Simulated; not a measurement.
PbO (Litharge): the effect of functional

Crystal: PbO (Litharge).

```
Pb O
1.0
     4.01642    0.00000    0.00000
     0.00000    4.01642    0.00000
     0.00000    0.00000    5.04318
Pb O
2 2
Cartesian
  2.0082 0.0000 3.8328
  0.0000 2.0082 1.2104
  2.0082 2.0082 0.0000
  0.0000 0.0000 0.0000
```

The cell isn't the ideal one: volume scaled by 1.02.

Alike in all runs:

* Program: an electronic-structure code
* Task: single point
* Potentials or basis: all-electron LAPW, scalar-relativistic
* Basis error allowed: 0.002 eV/atom
* k mesh: 7 × 7 × 6
* Occupations: fermi-dirac, width 0.05 eV
* Spin: no spin polarisation

```csv
functional,cutoff,gap on the mesh (eV),pressure (GPa),largest force (eV/Å)
LDA,289 eV (chosen from the basis error),1.41,-5.0,0.84
PBEsol,289 eV (chosen from the basis error),1.39,-2.4,0.57
r2SCAN,290 eV (chosen from the basis error),?,?,?
```

Question: What does the run with functional r2SCAN give?

Answer: gap on the mesh 1.74 eV; pressure -1.9 GPa; largest force 0.65 eV/Å.

Caveats: spin-orbit coupling is left out, which as a rule narrows the gap of such compounds by several tenths of an eV; an odd mesh through Γ misses points on the zone boundary, where band edges often lie.

Wall time of the runs with 4 atoms in the input: LDA single point, 57 s; PBEsol single point, 60 s; r2SCAN single point, 66 s. They ran on 2 threads of AMD EPYC 7R43 (Zen 3). The times give a sense of scale, and aren't a controlled comparison. The hosts were shared, and the program was a development build.
